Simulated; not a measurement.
## How far is PAW off for NaWO₃?

```
Na W O
1.0
     3.85000    0.00000    0.00000
     0.00000    3.85000    0.00000
     0.00000    0.00000    3.85000
Na W O
1 1 3
Direct
  0.00000 0.00000 0.00000
  0.50000 0.50000 0.50000
  0.50000 0.50000 0.00000
  0.00000 0.50000 0.50000
  0.50000 0.00000 0.50000
```

Atoms are numbered in the order listed.

The cell comes from COD entry 1010419, which wasn't checked; take it as a given geometry. It is an old determination, and later ones may differ.

Spin polarisation is left out, and whether a magnetic state lies lower isn't shown here.

Spin–orbit coupling is left out, though it moves levels of the heavy atoms by tenths of an eV or more.

Levels of theory: DFT, PBE, PAW with the program's default frozen-core files, scalar-relativistic; DFT, PBE, all-electron PAW with datasets made for the crystal, scalar-relativistic; DFT, PBE, all-electron LAPW, scalar-relativistic.

For PAW: a Γ-centred 8×8×8 k mesh, Fermi–Dirac smearing of 0.08 eV, cutoff 420 eV, no spin polarisation. The crystal-made all-electron datasets (AE datasets) take a cutoff of 600 eV at this cell. LAPW targets a basis error of 1 meV/atom. The runs share mesh, smearing and spin set-up. Plane-wave (PAW) pressures include the program's estimate of the Pulay term.

Stress and pressure are positive in compression.

No spin–orbit coupling: at heavy atoms the gradients can be off by tens of per cent for that reason.

In a metal, gradients converge slowly with the k mesh: the values move by tens of per cent from one mesh to another, at times in sign, so only the comparison on one mesh counts.

Levels count from the Fermi level.

```tsv
quantity	PAW	AE datasets	LAPW
pressure (GPa)	10.44	10.50	10.50
highest filled level at R (eV)	-3.214	-3.221	-3.221
lowest empty level at R (eV)	2.916	2.930	2.930
highest filled level at Γ (eV)	-1.713	-1.715	-1.715
lowest empty level at Γ (eV)	2.095	2.088	2.088
highest filled level at M (eV)	-3.234	-3.242	-3.242
lowest empty level at M (eV)	1.527	1.531	1.531
field gradient Vzz at O3 (10²¹ V/m²)	2.41	2.29	–
```

PAW's pressure differs from the LAPW value by -0.06 GPa.

Timing: 3 timed runs behind this (inputs of 5 atoms) took 28 to 53 s of wall time each, on 2 threads (processor not recorded). The program was a development build.
